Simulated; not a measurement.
Computed with DFT PBE, scalar-relativistic, plane waves, PAW. All cells share a 420 eV cutoff and Γ-centred k meshes spaced at most about 0.3 Å⁻¹ (about 0.25 or finer for metals, 2π included). No spin polarisation.

All energies are static (0 K, no zero-point motion).

Problem. Which of these relaxed structures of Li₃P is the lowest in energy?
A.

```cif
data_structure
_symmetry_space_group_name_H-M 'Pm-3m'
_symmetry_Int_Tables_number 221
_cell_length_a 3.8307
_cell_length_b 3.8307
_cell_length_c 3.8307
_cell_angle_alpha 90.000
_cell_angle_beta 90.000
_cell_angle_gamma 90.000
_cell_volume 56.21
loop_
_atom_site_label
_atom_site_type_symbol
_atom_site_symmetry_multiplicity
_atom_site_Wyckoff_symbol
_atom_site_fract_x
_atom_site_fract_y
_atom_site_fract_z
_atom_site_occupancy
Li1 Li 3 c 0.00000 0.50000 0.50000 1
P1 P 1 a 0.00000 0.00000 0.00000 1
```

B.

```cif
data_structure
_symmetry_space_group_name_H-M 'Fm-3m'
_symmetry_Int_Tables_number 225
_cell_length_a 5.9356
_cell_length_b 5.9356
_cell_length_c 5.9356
_cell_angle_alpha 90.000
_cell_angle_beta 90.000
_cell_angle_gamma 90.000
_cell_volume 209.12
loop_
_atom_site_label
_atom_site_type_symbol
_atom_site_symmetry_multiplicity
_atom_site_Wyckoff_symbol
_atom_site_fract_x
_atom_site_fract_y
_atom_site_fract_z
_atom_site_occupancy
Li1 Li 4 b 0.50000 0.00000 0.00000 1
Li2 Li 8 c 0.25000 0.75000 0.75000 1
P1 P 4 a 0.00000 0.00000 0.00000 1
```

C.

```cif
data_structure
_symmetry_space_group_name_H-M 'P-62c'
_symmetry_Int_Tables_number 190
_cell_length_a 5.5846
_cell_length_b 5.5846
_cell_length_c 6.4571
_cell_angle_alpha 90.000
_cell_angle_beta 90.000
_cell_angle_gamma 120.000
_cell_volume 174.40
loop_
_atom_site_label
_atom_site_type_symbol
_atom_site_symmetry_multiplicity
_atom_site_Wyckoff_symbol
_atom_site_fract_x
_atom_site_fract_y
_atom_site_fract_z
_atom_site_occupancy
Li1 Li 6 g 0.00000 0.37475 0.00000 1
P1 P 2 c 0.33333 0.66667 0.25000 1
```

D.

```cif
data_structure
_symmetry_space_group_name_H-M 'C2'
_symmetry_Int_Tables_number 5
_cell_length_a 5.2585
_cell_length_b 7.3589
_cell_length_c 6.6800
_cell_angle_alpha 90.000
_cell_angle_beta 96.102
_cell_angle_gamma 90.000
_cell_volume 257.03
loop_
_atom_site_label
_atom_site_type_symbol
_atom_site_symmetry_multiplicity
_atom_site_Wyckoff_symbol
_atom_site_fract_x
_atom_site_fract_y
_atom_site_fract_z
_atom_site_occupancy
Li1 Li 4 c 0.21582 0.14938 0.20111 1
Li2 Li 4 c 0.68680 0.97333 0.37011 1
Li3 Li 4 c 0.67942 0.27619 0.17450 1
P1 P 2 b 0.50000 0.25435 0.50000 1
P2 P 2 a 0.50000 0.95004 0.00000 1
```

Solution. B. The next of these, D, lies 78 meV/atom higher. Forms: B BiF3 (D0_3) type, Fm-3m; D C2; C P-62c; A Cu3Au (L1_2) type, Pm-3m. Counting Li atoms around P (those within 1.25 times the shortest such distance or 1.15 times the sum of covalent radii; a plus sign parts nearer from farther groups; a slash parts the counts of unlike sites): B has P 8+6; D has P 8/10; C has P 6; A has P 12. Origin: A, B and C, invented; D, invented, then shaken at random and relaxed again. Shaken at random and relaxed again, C falls into D, 129 meV/atom lower, so it is a saddle point or a shallow minimum. The lowest form computed isn't among them: it has the Na3As type, space group P6_3/mmc (No. 194), 14.6 Å³/atom, is reached from a Materials Project cell and lies 33 meV/atom below the best shown.

Cells without such a test can be saddle points. Some structure types and database cells were kept out of the candidates from the start, so a known form may be missing.
